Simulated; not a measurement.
# CaGaSiH: energy along a strain

CaGaSiH, P3m1, a = 4.091 Å, c = 4.763 Å (as given, not relaxed at this level: -1.1 GPa, forces to 0.14 eV/Å). The structure is a COD entry; whether it is the stable form wasn't checked. The program: r2SCAN, PAW, 500 eV, Γ-centred 12×12×8 mesh on 4 atoms, Gaussian smearing 0.05 eV; no spin polarisation. Cell vectors (Å): 4.091 0.000 0.000; -2.046 3.543 0.000; 0.000 0.000 4.763. The cell is strained by x per cent times the pattern (1 1 0 0 0 0) in the order xx yy zz yz xz xy (engineering shears), with fractional coordinates held. y is the free energy over the start, V0 = 17.259 Å³/atom.

```tsv
x (%)	y (meV/atom)
-2.00	?
-1.50	0.78
-1.00	-0.63
-0.50	-0.87
0.00	0.00
0.50	1.95
1.00	4.92
1.50	8.87
1.75	11.20
2.00	13.76
```

Fit y = c1 x + c2 x² + c3 x³ to the other rows, get the stiffness along the pattern, and predict the missing energy.

Least squares on the rows shown. y = 2.835 x + 2.145 x² − 0.06139 x³. The clamped-ion stiffness p·C·p = 2 × 21.45 eV × 160.2 / 17.259 Å³ = 398 GPa (second derivative at the start, which stands under stress). At x = -2.00 the fit asked for gives 3.40 meV/atom. The run gave 3.40 meV/atom, the same to the digits shown.

Timing: 10 of the runs behind this (r2SCAN single point; inputs of 4 atoms) took 42 to 54 s of wall time each (median 43 s), on one thread of Arm Neoverse V1. Launch command: `dft run input.yaml --threads 1 --pin off --max-ram 2560MiB --backend cpu --events-out ev --progress --plain --runs-dir out`. The hosts were shared, so the times are rough. The program was a development build.
